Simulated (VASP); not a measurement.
# Ti2O (P-3m1) in VASP: further runs, part 2 of 2

VASP 6.6.1.

### Step 3. Band structure, revPBE

Input file INCAR:

```
SYSTEM = Ti2O
ALGO = Fast
EDIFF = 1E-6
ENCUT = 520
GGA = RE
ISIF = 2
ISMEAR = -1
LASPH = .True.
LCHARG = .False.
LMAXMIX = 4
LREAL = .False.
LWAVE = .False.
NELM = 80
PREC = Accurate
SIGMA = 0.05
```

Input file KPOINTS:

```
k-points
0
Gamma
  10 10 6
  0 0 0
```

Input file POSCAR:

```
Ti2O
1.0
    2.9194000000      0.0000000000      0.0000000000
   -1.4597000000      2.5282745638      0.0000000000
    0.0000000000      0.0000000000      4.7130000000
Ti O
2 1
Direct
    0.3333333333      0.6666666667      0.7212600000
    0.6666666667      0.3333333333      0.2787400000
    0.0000000000      0.0000000000      0.0000000000
```

Input file KPOINTS_OPT:

```
path GMKGALHA,LM,KH
20
line-mode
reciprocal
 0.0000000000  0.0000000000  0.0000000000  G
 0.5000000000  0.0000000000  0.0000000000  M

 0.5000000000  0.0000000000  0.0000000000  M
 0.3333333333  0.3333333333  0.0000000000  K

 0.3333333333  0.3333333333  0.0000000000  K
 0.0000000000  0.0000000000  0.0000000000  G

 0.0000000000  0.0000000000  0.0000000000  G
 0.0000000000  0.0000000000  0.5000000000  A

 0.0000000000  0.0000000000  0.5000000000  A
 0.5000000000  0.0000000000  0.5000000000  L

 0.5000000000  0.0000000000  0.5000000000  L
 0.3333333333  0.3333333333  0.5000000000  H

 0.3333333333  0.3333333333  0.5000000000  H
 0.0000000000  0.0000000000  0.5000000000  A

 0.5000000000  0.0000000000  0.5000000000  L
 0.5000000000  0.0000000000  0.0000000000  M

 0.3333333333  0.3333333333  0.0000000000  K
 0.3333333333  0.3333333333  0.5000000000  H
```

Potentials or basis: VASP PAW PBE potentials, release 64 (Ti_sv, O).

Launch:

```
$ cat potpaw_PBE.64/Ti_sv/POTCAR potpaw_PBE.64/O/POTCAR > POTCAR
$ mpirun -np 1 vasp_std > vasp.out
```

It took 1.7 min on 1 thread of Intel Xeon 6975P-C (Granite Rapids), shared host; peak memory 0.21 GiB.

Results (log left out):

| Property | Result |
| --- | --- |
| Free energy | -24.7832 eV |
| Pressure | 15.6 GPa |
| Largest force | 0.968 eV/Å |
| Band gap along the path | none (metal or under the smearing width) |

Forces on the atoms (eV/Å):
```
Ti   0.000  0.000  0.968
Ti   0.000  0.000 -0.968
O    0.000  0.000  0.000
```

Stress tensor (GPa, compression positive):
```
13.39  0.00  0.00
 0.00 13.39  0.00
 0.00  0.00 19.88
```

Levels at the corners of the path, in eV from the Fermi level:
| point | band 11 | band 12 | band 13 | band 14 | band 15 | band 16 | band 17 | band 18 | band 19 |
| --- | --- | --- | --- | --- | --- | --- | --- | --- | --- |
| Γ | -5.75 | -5.75 | -3.76 | -0.44 | 0.39 | 0.46 | 0.46 | 0.94 | 0.94 |
| M | -6.91 | -6.28 | -2.82 | -1.41 | -0.49 | 1.25 | 1.68 | 2.97 | 3.09 |
| M | -6.91 | -6.28 | -2.82 | -1.41 | -0.49 | 1.25 | 1.68 | 2.97 | 3.07 |
| K | -7.46 | -6.75 | -2.00 | -1.26 | -1.26 | 1.55 | 1.55 | 2.05 | 2.48 |
| K | -7.46 | -6.75 | -2.00 | -1.26 | -1.26 | 1.55 | 1.55 | 2.05 | 2.48 |
| Γ | -5.75 | -5.75 | -3.76 | -0.44 | 0.39 | 0.46 | 0.46 | 0.94 | 0.94 |
| Γ | -5.75 | -5.75 | -3.76 | -0.44 | 0.39 | 0.46 | 0.46 | 0.94 | 0.94 |
| A | -5.85 | -5.85 | -2.02 | -1.63 | 0.11 | 0.11 | 1.41 | 1.97 | 1.97 |
| A | -5.85 | -5.85 | -2.02 | -1.63 | 0.11 | 0.11 | 1.41 | 1.97 | 1.97 |
| L | -6.93 | -6.18 | -1.61 | -1.43 | -0.65 | -0.41 | 0.82 | 2.95 | 3.07 |
| L | -6.93 | -6.18 | -1.61 | -1.43 | -0.65 | -0.41 | 0.82 | 2.95 | 3.07 |
| H | -7.54 | -6.84 | -1.65 | -0.87 | -0.87 | 1.43 | 1.43 | 1.69 | 2.81 |
| H | -7.54 | -6.84 | -1.65 | -0.87 | -0.87 | 1.43 | 1.43 | 1.69 | 2.81 |
| A | -5.85 | -5.85 | -2.02 | -1.63 | 0.11 | 0.11 | 1.41 | 1.97 | 1.97 |
| L | -6.93 | -6.18 | -1.61 | -1.43 | -0.65 | -0.41 | 0.82 | 2.96 | 3.07 |
| M | -6.91 | -6.28 | -2.82 | -1.41 | -0.49 | 1.25 | 1.68 | 3.00 | 3.10 |
| K | -7.46 | -6.75 | -2.00 | -1.26 | -1.26 | 1.55 | 1.55 | 2.05 | 2.48 |
| H | -7.54 | -6.84 | -1.65 | -0.87 | -0.87 | 1.43 | 1.43 | 1.69 | 2.81 |

Caveat: the PAW data sets were made with another functional, which shifts forces and pressure a little; semilocal functionals often make such compounds metallic where correlation or magnetic order opens a gap, which also shifts bond lengths.

### Step 4. Band structure, BLYP

Changes to INCAR since step 3:

```diff
@@ -1,2 +1,6 @@
 SYSTEM = Ti2O
+AGGAC = 1.0
+AGGAX = 1.0
+ALDAC = 0.0
+ALDAX = 1.0
 ALGO = Fast
@@ -4,3 +8,3 @@
 ENCUT = 520
-GGA = RE
+GGA = B5
 ISIF = 2
```

KPOINTS is that of step 3.

POSCAR is that of step 3.

KPOINTS_OPT is that of step 3.

Launch:

```
$ cat potpaw_PBE.64/Ti_sv/POTCAR potpaw_PBE.64/O/POTCAR > POTCAR
$ mpirun -np 1 vasp_std > vasp.out
```

Wall time 2.4 min (1 thread of Intel Xeon 6975P-C (Granite Rapids), shared host); peak memory 0.2 GiB.

Results (log left out):

* Free energy: -23.6379 eV
* Pressure: 18.5 GPa
* Largest force: 0.761 eV/Å
* Band gap along the path: none (metal or under the smearing width)

Forces on the atoms (eV/Å):
```
Ti   0.000  0.000  0.761
Ti   0.000  0.000 -0.761
O    0.000  0.000  0.000
```

Stress tensor (GPa, compression positive):
```
16.36  0.00  0.00
 0.00 16.36  0.00
 0.00  0.00 22.74
```

Levels at the corners of the path, in eV from the Fermi level:
```csv
point,band 11,band 12,band 13,band 14,band 15,band 16,band 17,band 18,band 19
Γ,-5.75,-5.75,-3.49,-0.46,0.38,0.41,0.41,0.89,0.89
M,-6.87,-6.27,-2.73,-1.35,-0.44,1.20,1.64,2.96,3.01
M,-6.87,-6.27,-2.73,-1.35,-0.44,1.20,1.64,2.96,3.00
K,-7.38,-6.71,-1.91,-1.23,-1.23,1.53,1.53,2.01,2.42
K,-7.38,-6.71,-1.91,-1.23,-1.23,1.53,1.53,2.01,2.42
Γ,-5.75,-5.75,-3.49,-0.46,0.38,0.41,0.41,0.89,0.89
Γ,-5.75,-5.75,-3.49,-0.46,0.38,0.41,0.41,0.89,0.89
A,-5.84,-5.84,-1.98,-1.47,0.08,0.08,1.37,1.91,1.91
A,-5.84,-5.84,-1.98,-1.47,0.08,0.08,1.37,1.91,1.91
L,-6.89,-6.16,-1.52,-1.34,-0.66,-0.38,0.77,2.87,2.98
L,-6.89,-6.16,-1.52,-1.34,-0.66,-0.38,0.77,2.87,2.97
H,-7.46,-6.80,-1.57,-0.83,-0.83,1.42,1.42,1.66,2.74
H,-7.46,-6.80,-1.57,-0.83,-0.83,1.42,1.42,1.66,2.74
A,-5.84,-5.84,-1.98,-1.47,0.08,0.08,1.37,1.91,1.91
L,-6.89,-6.16,-1.52,-1.34,-0.66,-0.38,0.77,2.87,2.98
M,-6.87,-6.27,-2.73,-1.35,-0.44,1.20,1.64,2.97,3.02
K,-7.38,-6.71,-1.91,-1.23,-1.23,1.53,1.53,2.01,2.42
H,-7.46,-6.80,-1.57,-0.83,-0.83,1.42,1.42,1.66,2.74
```

Caveat: the PAW data sets were made with another functional, which shifts forces and pressure a little; semilocal functionals often make such compounds metallic where correlation or magnetic order opens a gap, which also shifts bond lengths.

### Step 5. Band structure, AM05

Changes to INCAR since step 4:

```diff
@@ -1,6 +1,2 @@
 SYSTEM = Ti2O
-AGGAC = 1.0
-AGGAX = 1.0
-ALDAC = 0.0
-ALDAX = 1.0
 ALGO = Fast
@@ -8,3 +4,3 @@
 ENCUT = 520
-GGA = B5
+GGA = AM
 ISIF = 2
```

KPOINTS is that of step 4.

POSCAR is that of step 4.

KPOINTS_OPT is that of step 4.

Launch:

```
$ cat potpaw_PBE.64/Ti_sv/POTCAR potpaw_PBE.64/O/POTCAR > POTCAR
$ mpirun -np 1 vasp_std > vasp.out
```

Run time: 1.9 min. Hardware: 1 thread of Intel Xeon 6975P-C (Granite Rapids), shared host; peak memory 0.2 GiB.

Results (log left out):

```
Free energy             : -26.7925 eV
Pressure                : 4.6 GPa
Largest force           : 1.309 eV/Å
Band gap along the path : none (metal or under the smearing width)
```

Forces in eV/Å, atoms in the order of the input:
```
Ti   0.000  0.000  1.309
Ti   0.000  0.000 -1.309
O    0.000  0.000  0.000
```

Stress tensor (GPa, compression positive):
```
2.89 0.00 0.00
0.00 2.89 0.00
0.00 0.00 8.10
```

Levels at the corners of the path, in eV from the Fermi level:
| point | band 12 | band 13 | band 14 | band 15 | band 16 | band 17 | band 18 | band 19 |
| --- | --- | --- | --- | --- | --- | --- | --- | --- |
| Γ | -5.73 | -3.70 | -0.40 | 0.38 | 0.46 | 0.46 | 0.96 | 0.96 |
| M | -6.26 | -2.84 | -1.36 | -0.43 | 1.26 | 1.70 | 3.00 | 3.10 |
| M | -6.26 | -2.84 | -1.36 | -0.43 | 1.26 | 1.70 | 3.00 | 3.08 |
| K | -6.74 | -2.00 | -1.21 | -1.21 | 1.55 | 1.55 | 2.08 | 2.50 |
| K | -6.74 | -2.00 | -1.21 | -1.21 | 1.55 | 1.55 | 2.08 | 2.50 |
| Γ | -5.73 | -3.70 | -0.40 | 0.38 | 0.46 | 0.46 | 0.96 | 0.96 |
| Γ | -5.73 | -3.70 | -0.40 | 0.38 | 0.46 | 0.46 | 0.96 | 0.96 |
| A | -5.82 | -2.00 | -1.56 | 0.11 | 0.11 | 1.44 | 2.00 | 2.00 |
| A | -5.82 | -2.00 | -1.56 | 0.11 | 0.11 | 1.44 | 2.00 | 2.00 |
| L | -6.16 | -1.60 | -1.41 | -0.60 | -0.40 | 0.82 | 2.98 | 3.10 |
| L | -6.16 | -1.60 | -1.41 | -0.60 | -0.40 | 0.82 | 2.98 | 3.10 |
| H | -6.84 | -1.64 | -0.81 | -0.81 | 1.44 | 1.44 | 1.68 | 2.84 |
| H | -6.84 | -1.64 | -0.81 | -0.81 | 1.44 | 1.44 | 1.68 | 2.84 |
| A | -5.82 | -2.00 | -1.56 | 0.11 | 0.11 | 1.44 | 2.00 | 2.00 |
| L | -6.16 | -1.60 | -1.41 | -0.60 | -0.40 | 0.82 | 2.98 | 3.11 |
| M | -6.26 | -2.84 | -1.36 | -0.43 | 1.26 | 1.70 | 3.02 | 3.11 |
| K | -6.74 | -2.00 | -1.21 | -1.21 | 1.55 | 1.55 | 2.08 | 2.50 |
| H | -6.84 | -1.64 | -0.81 | -0.81 | 1.44 | 1.44 | 1.68 | 2.84 |

Caveat: the PAW data sets were made with another functional, which shifts forces and pressure a little; semilocal functionals often make such compounds metallic where correlation or magnetic order opens a gap, which also shifts bond lengths.

### Step 6. For comparison

An earlier run on the cell as given: functional PBE; potentials or basis VASP PAW PBE potentials, release 64 (Ti_sv, O); cutoff 520 eV; k mesh 10 × 10 × 6; occupations fermi-dirac, width 0.05 eV; no spin polarisation.

- Pressure: 12.1 GPa
- Largest force: 1.061 eV/Å
- Band gap on the k mesh: none (metal or under the smearing width)

### Step 7. The runs side by side

```tsv
task	level	pressure (GPa)	largest force (eV/Å)
band structure	RPBE	16.9	0.93
band structure	revPBE	15.6	0.97
band structure	BLYP	18.5	0.76
band structure	AM05	4.6	1.31
single point	PBE	12.1	1.06
```

Alike in all rows: potentials or basis VASP PAW PBE potentials, release 64 (Ti_sv, O); no spin polarisation; cell as given; k mesh 10 × 10 × 6; cutoff (eV) 520; smearing fermi-dirac 0.05 eV.

The pressure there spans 4.6 GPa (AM05) to 18.5 GPa (BLYP); a positive pressure means that this level wants a larger cell, a negative one a smaller.

Caveats: semilocal functionals often make such compounds metallic where correlation or magnetic order opens a gap, which also shifts bond lengths; the PAW data sets were made with another functional, which shifts forces and pressure a little (some runs); forces of over 1 eV/Å show positions far from the minimum, so gaps and moduli don't describe the material at rest (some runs).

Total energies depend on the potentials used, so only differences within one code and one set of settings carry meaning.
